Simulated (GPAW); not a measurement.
Wanted: an ASE script for a GPAW 26.7.0 run.

| Quantity | Value |
| --- | --- |
| Task | single point |
| Functional | PBE |
| Potentials or basis | GPAW PAW data sets (gpaw-data 1.2.1) |
| Cutoff | 500 eV |
| Basis | pw |
| k mesh | 6 × 6 × 4 |
| Occupations | fermi-dirac, width 0.05 eV |
| Spin | no spin polarisation |
| Maxiter | 120 |
| Convergence | default |

The system is CuCl.

```xyz
4
Lattice="3.9100 0.0000 0.0000 -1.9550 3.3862 0.0000 0.0000 0.0000 6.4200" Properties=species:S:1:pos:R:3 pbc="T T T"
Cu    1.9550    1.1287    3.2100
Cu    0.0000    2.2574    0.0000
Cl    1.9550    1.1287    5.6817
Cl    0.0000    2.2574    2.4717
```

The input as run:

run.py

```python
from ase import Atoms
from ase.dft.bandgap import bandgap
from ase.io import write
from ase.units import GPa
from gpaw import GPAW, PW

atoms = Atoms(['Cu', 'Cu', 'Cl', 'Cl'],
              cell=[[3.91, 0.0, 0.0],
                    [-1.955, 3.3861593288, 0.0],
                    [0.0, 0.0, 6.42]],
              scaled_positions=[[0.6666666667, 0.3333333333, 0.5],
                                [0.3333333333, 0.6666666667, 0.0],
                                [0.6666666667, 0.3333333333, 0.885],
                                [0.3333333333, 0.6666666667, 0.385]],
              pbc=True)

calc = GPAW(mode=PW(500),
            xc='PBE',
            kpts={'size': (6, 6, 4), 'gamma': True},
            occupations={'name': 'fermi-dirac', 'width': 0.05},
            nbands=34,
            maxiter=120,
            txt='gpaw.txt')
atoms.calc = calc
energy = atoms.get_potential_energy()
forces = atoms.get_forces()
stress = atoms.get_stress()
calc.write('gs.gpw')
write('result.traj', atoms)
print(f'Energy: {energy:.6f} eV')
print('Forces (eV/A):')
print(forces.round(4))
print('Stress (GPa):', (stress / GPa).round(3))
print('Fermi level:', round(calc.get_fermi_level(), 4), 'eV')
print(f'Gap: {bandgap(calc)[0]:.4f} eV, direct: {bandgap(calc, direct=True)[0]:.4f} eV')
```

Potentials or basis: GPAW PAW data sets (gpaw-data 1.2.1), pw.

The run is started by

```console
$ OMP_NUM_THREADS=1 python run.py
```

It gave:

```
Pressure               : -2.6 GPa
Largest force          : 0.057 eV/Å
Band gap on the k mesh : 0.44 eV, direct
```

Caveat: with these Cu and Au data sets, volumes or pressures lay over 1.5 % or 2 GPa off other programs in two to four cells of ten; the cutoff is short for stress and forces, so pressures can be off by a GPa or more.

Run time: 31 s on 1 thread of Arm Neoverse V2 (shared host), peak memory 0.18 GiB.
